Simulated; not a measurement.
Zr: equation of state with LDA

Crystal: Zr.

```
CELL_PARAMETERS angstrom
-1.81000 1.81000 1.81000
1.81000 -1.81000 1.81000
1.81000 1.81000 -1.81000
ATOMIC_POSITIONS crystal
Zr 0.00000 0.00000 0.00000
```

This isn't the form of Zr at room conditions, which is hcp.

```
Program             : unnamed code
Task                : equation of state
Functional          : LDA
Potentials or basis : built-in PAW
Cutoff              : 420 eV
Density cutoff      : 1680 eV
k mesh              : 10 × 10 × 10
Occupations         : fermi-dirac, width 0.05 eV
Spin                : no spin polarisation
```

The equilibrium volume is 20.99 Å³/atom (rough: see the caveat). The bulk modulus is 100 GPa (rough).

Energy against volume, from the lowest point:
| volume (Å³/atom) | energy (meV/atom) |
| --- | --- |
| 22.296 | 0.00 |
| 22.770 | 18.43 |
| 23.245 | 41.49 |
| 23.719 | 68.67 |
| 24.193 | 99.58 |
| 24.668 | 133.87 |
| 25.142 | 171.26 |

All runs of the series together: 4.5 s on 2 threads of AMD EPYC 7R43 64-Core Processor (Zen 3) (shared host).

Caveat: the minimum lies near or beyond the end of the volumes run.
